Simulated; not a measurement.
ZnCdSe₂ (P-4m2) from a database structure, relaxed with r2SCAN. It is tetragonal, P-4m2 (No. 115); conventional cell a = 4.150 Å, c = 5.957 Å, 25.65 Å³ an atom. Around Zn lie 4 Se at 2.47 Å; around Cd lie 4 Se at 2.64 Å; around Se lie 2 Zn at 2.47 Å and 2 Cd at 2.64 Å.

The axes x, y and z are those of this cell:
```yaml
crystal:
  lattice:
    - [4.14984, 0.00000, 0.00000]
    - [0.00000, 4.14984, 0.00000]
    - [0.00000, 0.00000, 5.95692]
  atoms:
    - { symbol: Zn, position: [0.50000, 0.50000, 0.50000] }
    - { symbol: Cd, position: [0.00000, 0.00000, 0.00000] }
    - { symbol: Se, position: [0.00000, 0.50000, 0.72622] }
    - { symbol: Se, position: [0.50000, 0.00000, 0.27378] }
```

Unstrained: With PBE the gap is 0.787 eV and direct, at Γ. With r2SCAN the gap is 1.303 eV and direct, at Γ. HSE06 gives a direct gap of 1.807 eV at Γ. Meshes: PBE 6×6×4, r2SCAN 6×6×4, HSE06 4×4×4. Strains are changes of length per length. After each strain the atoms were relaxed again with r2SCAN within the symmetry that the strain leaves, so tilts or polar shifts that break it weren't tested; points keep the names that they have in the unstrained zone. The values are computed, spin-unpolarised, and not measurements.

Q: Apply uniaxial +1.92 % along z, other directions held. How far does the gap move, against the unstrained cell?

A: PBE: the gap goes from 0.787 to 0.709 eV (-0.078 eV); with r2SCAN the top three valence levels at Γ, grouped 2+1 from the top over 154 meV, become 2+1 over 209 meV. r2SCAN: the gap goes from 1.303 to 1.221 eV (-0.082 eV). HSE06: the gap goes from 1.807 to 1.719 eV (-0.088 eV). The r2SCAN energy rises by 2.2 meV an atom.

Q: Apply uniaxial +4.57 % along x, other directions held. How far does the gap move, against the unstrained cell?

A: PBE: the gap goes from 0.787 to 0.576 eV (-0.211 eV); with r2SCAN the top three valence levels at Γ, grouped 2+1 from the top over 154 meV, become 1+1+1 over 204 meV. r2SCAN: the gap goes from 1.303 to 1.074 eV (-0.229 eV). HSE06: the gap goes from 1.807 to 1.564 eV (-0.243 eV). The r2SCAN energy rises by 14.5 meV an atom.

Q: Apply uniaxial -2.05 % along y, other directions held. How far does the gap move, against the unstrained cell?

A: PBE: the gap goes from 0.787 to 0.773 eV (-0.014 eV); with r2SCAN the top three valence levels at Γ, grouped 2+1 from the top over 154 meV, become 1+1+1 over 255 meV. r2SCAN: the gap goes from 1.303 to 1.291 eV (-0.012 eV). The r2SCAN energy rises by 3.1 meV an atom.

Q: Apply isotropic -0.72 % on every length. How far does the gap move, against the unstrained cell?

A: PBE: the gap goes from 0.787 to 0.848 eV (+0.061 eV); with r2SCAN the top three valence levels at Γ, grouped 2+1 from the top over 154 meV, become 2+1 over 162 meV. r2SCAN: the gap goes from 1.303 to 1.369 eV (+0.066 eV). HSE06: the gap goes from 1.807 to 1.878 eV (+0.071 eV). The r2SCAN energy rises by 2.2 meV an atom.

Spin-orbit coupling is left out.

The meshes of the hybrids are coarse, so their gaps aren't converged to the digits shown.

The splittings at Γ are without spin-orbit coupling, which regroups them where it is of like size or larger.

Wall time of the runs with 4 atoms in the input: PBE single point (5 runs), 7.1 to 13 s each; r2SCAN single point (5 runs), 16 to 26 s each; HSE06 single point (4 runs), 3.3 to 5 min each. They ran on 4 threads of Intel Xeon at 2.5 GHz (Skylake/Cascade Lake). Launch command: `dft run input.yaml --threads 4 --pin off --max-ram 4608MiB --backend cpu --events-out ev --progress --plain --runs-dir out`. This isn't a like-for-like benchmark. The hosts were shared, and the program was a development build.
